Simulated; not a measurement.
# DyAl: single point with PBE

The system is DyAl.

```
Dy Al
1.0
     3.58356    0.00000    0.00000
     0.00000    3.58356    0.00000
     0.00000    0.00000    3.58356
Dy Al
1 1
Direct
  0.50000 0.50000 0.50000
  0.00000 0.00000 0.00000
```

The cell comes from a database or a generator and needn't be the stable form of this composition.

```yaml
Program: an electronic-structure code
Task: single point
Functional: PBE
Potentials_or_basis: built-in PAW
Cutoff: "420 eV (not typed: the program's choice for these potentials)"
k_mesh: 6 × 6 × 6
Occupations: fermi-dirac, width 0.05 eV
Spin: collinear spin, program default start
Fixed_moment: 0 μB
```

```yaml
Pressure: 1.0 GPa
Net_moment: 0.00 μB per cell
Absolute_moment: 0.00 μB per cell
```

It took 1.6 s on 2 threads of Arm Neoverse V1, on a shared host, peak memory 0.29 GiB.

Caveat: the magnetic or orbital state may not be the lowest; the total moment is fixed, so each spin has its own Fermi level; the thresholds are loose for stress. The state reached can hang on the start; a lower one may exist.
